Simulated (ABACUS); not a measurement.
# SnS under changes of volume

One of the cells (24.389 Å³/atom); the others are scaled copies at fixed shape and fractional positions:

```
Sn S
1.0
     0.00000    2.90000    2.90000
     2.90000    0.00000    2.90000
     2.90000    2.90000    0.00000
Sn S
1 1
Direct
  0.50000 0.50000 0.50000
  0.00000 0.00000 0.00000
```

Measurements of this composition are mostly on another form, of space group No. 62.

| Quantity | Value |
| --- | --- |
| Program | ABACUS 3.10.1 |
| Functional | PBEsol |
| Potentials or basis | PseudoDojo NC SR 0.4.1 PBEsol standard |
| Cutoff | 993 eV |
| Density cutoff | 3973 eV |
| Basis | plane waves |
| k mesh | 8 × 8 × 8 |
| Occupations | fermi-dirac, width 0.05 eV |
| Spin | no spin polarisation |

```csv
volume (Å³/atom),energy over the lowest point (meV/atom),pressure (GPa),gap on the mesh (eV)
22.926,4.20,2.1,0.73
23.413,0.06,0.7,0.71
23.901,0.00,-0.6,0.68
24.389,?,?,?
24.877,10.52,-2.8,0.62
25.365,20.40,-3.7,0.53
25.852,32.97,-4.5,0.44
```

Question: What does the run at 24.389 Å³/atom give?

Answer: Energy over the lowest point 3.61 meV/atom; pressure -1.7 GPa; gap on the mesh 0.66 eV.

Worked out: A Birch-Murnaghan fit of order 3 (a polynomial in V^(-2/3)) to the other rows has its minimum at 23.66 Å³/atom with B0 = V·E''(V) = 61 GPa and B' = 4.1. It gives 3.60 meV/atom at 24.389 Å³/atom, against the run's 3.61, and -dE/dV = -1.7 GPa, against -1.7. A parabola through the other rows of the gap, of slope -2.36 eV per unit of ln V there, gives 0.66 eV, against the run's 0.66.

Energies are extrapolated to zero smearing.

Caveats: spin-orbit coupling is left out, which moves the levels of the heavy elements.

A mesh can miss the band edges.

Run times: 7 timed runs behind this (PBEsol equation of state; inputs of 2 atoms) took 5 to 5.4 s of wall time each (median 5.1 s), on 4 MPI ranks of Intel Xeon 6975P-C (Granite Rapids). Launch command: `OMP_NUM_THREADS=1 mpirun -np 4 abacus > log`. The hosts were shared, so the times are rough.
